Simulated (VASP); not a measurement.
# HBr (Cmc2_1) in VASP: single point with PBE

Aim: the single point of HBr with PBE.

Program: VASP 6.6.1. These are calculated values, not measurements. Logs are shortened: lines on timing, memory, paths and dates and some standing lists are left out, and cuts for length are marked.

### Step 1. The crystal as given

Symmetry: Cmc2_1, No. 36, orthorhombic system. Conventional cell: a = 6.120 Å, b = 5.440 Å, c = 5.614 Å, α = 90.00°, β = 90.00°, γ = 90.00°. H (site symmetry m) is surrounded by 1 Br at 1.47 Å. Around Br (site symmetry m) lie 1 H at 1.47 Å.

### Step 2. Single point, PBE

Contents of INCAR:

```
SYSTEM = HBr
PREC = Accurate
ENCUT = 520
EDIFF = 1E-6
ISMEAR = -1
SIGMA = 0.02
LREAL = .FALSE.
LASPH = .TRUE.
NELM = 100
ALGO = Normal
ISIF = 2
LWAVE = .FALSE.
LCHARG = .FALSE.
GGA = PE
NBANDS = 16
```

Contents of KPOINTS:

```
regular mesh
0
G
  7 7 5
  0 0 0
```

Contents of POSCAR:

```
HBr
1.0
    3.0600000000     -2.7200000000      0.0000000000
    3.0600000000      2.7200000000      0.0000000000
    0.0000000000      0.0000000000      5.6140000000
H Br
2 2
Direct
    0.9527924055      0.0472075945      0.8168981681
    0.0472075945      0.9527924055      0.3168981681
    0.7648275219      0.2351724781      0.0041018319
    0.2351724781      0.7648275219      0.5041018319
```

Potentials or basis: VASP PAW PBE potentials, release 64 (H, Br).

Run with:

```
$ cat potpaw_PBE.64/H/POTCAR potpaw_PBE.64/Br/POTCAR > POTCAR
$ mpirun -np 1 vasp_std > vasp.out
```

OUTCAR:

```text
SYSTEM = HBr
   PREC = Accurate
   ENCUT = 520
   EDIFF = 1E-6
   ISMEAR = -1
   LREAL = .FALSE.
   LASPH = .TRUE.
   NELM = 100
   ISIF = 2
   GGA = PE

 ion  position               nearest neighbor table
   1  0.953  0.047  0.817-   3 1.47
   2  0.047  0.953  0.317-   4 1.47
   3  0.765  0.235  0.004-   1 1.47
   4  0.235  0.765  0.504-   2 1.47

  LATTYP: Found a base centered orthorhombic cell.
 ALAT       =     5.4400000000
 B/A-ratio  =     1.1250000000
 C/A-ratio  =     1.0319852941

  Lattice vectors:

 A1 = (  -3.0600000000,  -2.7200000000,   0.0000000000)
 A2 = (   3.0600000000,  -2.7200000000,   0.0000000000)
 A3 = (   0.0000000000,   0.0000000000,   5.6140000000)

Analysis of symmetry for initial positions (statically):
=====================================================================
 Subroutine PRICEL returns:
 Original cell was already a primitive cell.

 Routine SETGRP: Setting up the symmetry group for a
 base centered orthorhombic supercell.

 Subroutine GETGRP returns: Found  4 space group operations
 (whereof  2 operations were pure point group operations)
 out of a pool of  8 trial point group operations.

The static configuration has the point symmetry C_1h.
 The point group associated with its full space group is C_2v.

Analysis of symmetry for dynamics (positions and initial velocities):
=====================================================================
 Subroutine PRICEL returns:
 Original cell was already a primitive cell.

 Routine SETGRP: Setting up the symmetry group for a
 base centered orthorhombic supercell.

 Subroutine GETGRP returns: Found  4 space group operations
 (whereof  2 operations were pure point group operations)
 out of a pool of  8 trial point group operations.

The dynamic configuration has the point symmetry C_1h.
 The point group associated with its full space group is C_2v.

 Subroutine INISYM returns: Found  4 space group operations
 (whereof  2 operations are pure point group operations),
 and found     1 'primitive' translations

----------------------------------------------------------------------------------------

                                     Primitive cell

  volume of cell :      93.4529

  direct lattice vectors                    reciprocal lattice vectors
     3.060000000 -2.720000000  0.000000000     0.163398693 -0.183823529  0.000000000
     3.060000000  2.720000000  0.000000000     0.163398693  0.183823529  0.000000000
[... 84 lines left out ...]
   LNONCOLLINEAR =      F non collinear calculations
   LSORBIT =      F    spin-orbit coupling
   LASPH  =      T    aspherical Exc in radial PAW
   ENCUT  =  520.0 eV  38.22 Ry    6.18 a.u.   7.61  7.61 10.44*2*pi/ulx,y,z
   NELM   =    100;   NELMIN=  2; NELMDL= -5     # of ELM steps
   EDIFF  = 0.1E-05   stopping-criterion for ELM
   LREAL  =      F    real-space projection
[... 7 lines left out ...]
   TEBEG  =    0.0;   TEEND  =   0.0 temperature during run
   PSTRESS=    0.0 pullay stress
   NELECT =      16.0000    total number of electrons
   NUPDOWN=      -1.0000    fix difference up-down
   EMIN   =  10.00;   EMAX   =-10.00  energy-range for DOS
   EFERMI =   0.00;   METHOD = LEGACY
   ISMEAR =    -1;   SIGMA  =   0.02  broadening in eV -4-tet -1-fermi 0-gaus
   EFERMI_NEDOS =   21; number of points for ismear=-14 and -15
   IALGO  =     38    algorithm
   IMIX   =      4    mixing-type and parameters
     AMIX     =   0.40;   BMIX     =  1.00
     AMIX_MAG =   1.60;   BMIX_MAG =  1.00
  volume/ion in A,a.u.               =      23.36       157.66
  Fermi-wavevector in a.u.,A,eV,Ry     =   0.909042  1.717840 11.243273  0.826357
  Thomas-Fermi vector in A             =   2.033040
   LORBIT       =      0    0 simple, 1 ext, 2 COOP (PROOUT), +10 PAW based schemes
   GGA     = PE    functional components
   LHFCALC =     F    Hartree Fock is set to
   AEXX    =    0.0000 exact exchange contribution
   IVDW    =     0    specifies the selected vdW correction
   LEPSILON=     F    determine dielectric tensor
   LRPA    =     F    only Hartree local field effects (RPA)
 non-spin polarized calculation
  energy-cutoff  :      520.00
  volume of cell :       93.45
 maximum number of plane-waves:      2532
   NGX = 15   NGY = 15   NGZ = 21

 number of electron      16.0000001 magnetization

 Free energy of the ion-electron system (eV)
  ---------------------------------------------------
  ext. energy  EPLUGINS =         0.00000000
  ---------------------------------------------------
  free energy    TOTEN  =       -11.01900051 eV

  energy without entropy =      -11.01900051  energy(sigma->0) =      -11.01900051

 E-fermi :  -1.5951     XC(G=0):  -7.1107

 val. band max:       -1.9845509490   @ k =   0.0000   0.0000   0.0000
 cond. band min:       2.5948187110   @ k =   0.0000   0.0000   0.0000
 fundamental gap:      4.5793696600
 Fermi energy:        -1.5950887663

 k-point     1 :       0.0000    0.0000    0.0000
  band No.  band energies     occupation
      1     -16.1470      2.00000
      2     -15.5013      2.00000
      3      -6.8516      2.00000
      4      -5.8232      2.00000
      5      -2.6044      2.00000
      6      -2.4599      2.00000
[... 433 lines left out ...]
      3      -6.6694      2.00000
      4      -6.1424      2.00000
      5      -3.3954      2.00000
      6      -3.0642      2.00000
[... 8 lines left out ...]
     15       8.4655      0.00000
     16       9.7971      0.00000

 [... further k-points ...]

------------------------ aborting loop because EDIFF is reached ----------------------------------------

  FORCE on cell =-STRESS in cart. coord.  units (eV):
  Direction    XX          YY          ZZ          XY          YZ          ZX
  --------------------------------------------------------------------------------------
  -------------------------------------------------------------------------------------
  Total        0.5763355      0.3630615      0.1925815      0.0000000      0.0000000      0.0000000
  in kB        9.8808255      6.2244086      3.3016598      0.0000000      0.0000000      0.0000000
  external PRESSURE =       6.4689646 kB  Pullay stress =       0.0000000 kB

 VOLUME and BASIS-vectors are now :
 -----------------------------------------------------------------------------
  energy-cutoff  :      520.00
  volume of cell :       93.45
      direct lattice vectors                 reciprocal lattice vectors
     3.060000000 -2.720000000  0.000000000     0.163398693 -0.183823529  0.000000000
     3.060000000  2.720000000  0.000000000     0.163398693  0.183823529  0.000000000
     0.000000000  0.000000000  5.614000000     0.000000000  0.000000000  0.178126113

 POSITION                                       TOTAL-FORCE (eV/Angst)
 -----------------------------------------------------------------------------------
      3.06000     -2.46319      4.58607         0.000000      0.000286     -0.015652
      3.06000      2.46319      1.77907         0.000000     -0.000286     -0.015652
      3.06000     -1.44066      0.02303         0.000000      0.001652      0.015652
      3.06000      1.44066      2.83003         0.000000     -0.001652      0.015652
 -----------------------------------------------------------------------------------
    total drift:                               -0.000000     -0.000000     -0.000129

  FREE ENERGIE OF THE ION-ELECTRON SYSTEM (eV)
  ---------------------------------------------------
  free  energy   TOTEN  =       -11.0190005138 eV

  energy  without entropy=      -11.0190005138  energy(sigma->0) =      -11.01900051
```

OSZICAR:

```text
N       E                     dE             d eps       ncg     rms          rms(c)
DAV:   1     0.802238836815E+02    0.80224E+02   -0.60855E+03  1536   0.806E+02
DAV:   2    -0.445921406806E+01   -0.84683E+02   -0.79194E+02  2184   0.146E+02
DAV:   3    -0.110771240414E+02   -0.66179E+01   -0.65983E+01  1928   0.464E+01
DAV:   4    -0.111342658828E+02   -0.57142E-01   -0.57137E-01  1960   0.515E+00
DAV:   5    -0.111347166617E+02   -0.45078E-03   -0.45078E-03  1992   0.464E-01    0.834E+00
DAV:   6    -0.110416828446E+02    0.93034E-01   -0.67428E-02  1632   0.150E+00    0.456E+00
DAV:   7    -0.110174236369E+02    0.24259E-01   -0.86306E-02  1704   0.173E+00    0.515E-01
DAV:   8    -0.110187688853E+02   -0.13452E-02   -0.64428E-03  1832   0.512E-01    0.163E-01
DAV:   9    -0.110189315057E+02   -0.16262E-03   -0.28688E-04  1904   0.106E-01    0.447E-02
DAV:  10    -0.110189861797E+02   -0.54674E-04   -0.68035E-05  1600   0.544E-02    0.940E-03
DAV:  11    -0.110189990458E+02   -0.12866E-04   -0.96708E-06  1824   0.222E-02    0.127E-02
DAV:  12    -0.110190002177E+02   -0.11719E-05   -0.95206E-07  1376   0.705E-03    0.248E-03
DAV:  13    -0.110190005138E+02   -0.29611E-06   -0.61745E-07  1256   0.555E-03
   1 F= -.11019001E+02 E0= -.11019001E+02  d E =-.145720E-10
```

Wall time 54 s (1 thread of Intel Xeon Platinum 8488C (Sapphire Rapids), shared host); peak memory 0.21 GiB.

What came out:

```yaml
Free_energy: -11.0190 eV
Pressure: 0.6 GPa
Largest_force: 0.016 eV/Å
Band_gap_on_the_k_mesh: 4.58 eV, direct
```

Forces in eV/Å, atoms in the order of the input:
```
H    0.000  0.000 -0.016
H    0.000  0.000 -0.016
Br   0.000  0.002  0.016
Br   0.000 -0.002  0.016
```

Caveat: an odd mesh through Γ misses points on the zone boundary, where band edges often lie.
